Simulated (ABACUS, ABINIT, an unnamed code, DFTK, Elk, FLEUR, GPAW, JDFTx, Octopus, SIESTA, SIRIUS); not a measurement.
# CaO: 12 runs at one level of theory

```
CELL_PARAMETERS angstrom
0.00000 2.40356 2.40356
2.40356 0.00000 2.40356
2.40356 2.40356 0.00000
ATOMIC_POSITIONS crystal
Ca 0.00000 0.00000 0.00000
O 0.50000 0.50000 0.50000
```

The cell is a database's computed one, not the measured one.

Alike in all runs: task single point; functional PBE; k mesh 10 × 10 × 10; occupations fermi-dirac, width 0.05 eV; no spin polarisation; no spin-orbit coupling. Pressure is positive in compression and, in plane waves, holds the error of the finite cutoff, which the unnamed code's Pulay term estimates and takes out.

```csv
program and potentials,plane-wave cutoff (eV),notes,band gap (eV),pressure (GPa)
"unnamed code, all-electron LAPW, scalar-relativistic",-,-,3.65,1.60
"SIRIUS, PseudoDojo 0.4.1 PBE standard (scalar relativistic)",1152,-,3.66,1.30
"JDFTx, PseudoDojo-SR-PBE-0.5-standard",1143,-,3.66,1.28
"Octopus, pseudodojo_pbe (PseudoDojo 0.5, PBE)",-,-,3.66,-
"SIESTA, files PseudoDojo sr-pbe-0.4.1-standard, DZP (energy shift 0.003 Ry; two zetas on semicore shells; d shell added on Ca)",-,atomic basis,3.63,2.16
"FLEUR, all-electron, FLAPW",-,-,3.65,-
"GPAW, GPAW PAW data sets (gpaw-data 1.2.1)",800,-,3.69,2.16
"DFTK, PseudoDojo SR PBE 0.4.1 standard (PBE)",1143,-,3.66,1.28
"Elk, all-electron APW+lo, large basis",-,-,3.65,-
"unnamed code, unnamed-code PAW (earlier soft set)",420,Pulay term of +0.23 GPa included,3.65,1.60
"ABINIT, JTH PAW PBE v2.0",626,-,3.65,1.45
"ABACUS, PseudoDojo NC SR 0.4.1 PBE standard, plane waves",1143,-,3.66,1.30
```

The band gap spans 3.63 (SIESTA, files PseudoDojo sr-pbe-0.4.1-standard, DZP (energy shift 0.003 Ry; two zetas on semicore shells; d shell added on Ca)) to 3.69 eV (GPAW, GPAW PAW data sets (gpaw-data 1.2.1)), with all-electron results at 3.65. The pressure spans 1.28 (JDFTx, PseudoDojo-SR-PBE-0.5-standard) to 2.16 GPa (SIESTA, files PseudoDojo sr-pbe-0.4.1-standard, DZP (energy shift 0.003 Ry; two zetas on semicore shells; d shell added on Ca)), with all-electron results at 1.60. The gap is indirect and read on the mesh alone. Rows in atomic bases carry the error of their basis and grid, which can be large.

Differences between rows come from potentials, basis sets and numerical settings, since the functional is the same but for its coding. Runs on potential files found faulty are left out.

Time and hardware (inputs of 2 atoms): PBE single point in the unnamed code (2 runs), 0.82 to 6.9 s each on one thread. The times give a sense of scale. The hosts were shared, so the times are rough. The unnamed code was a development build.
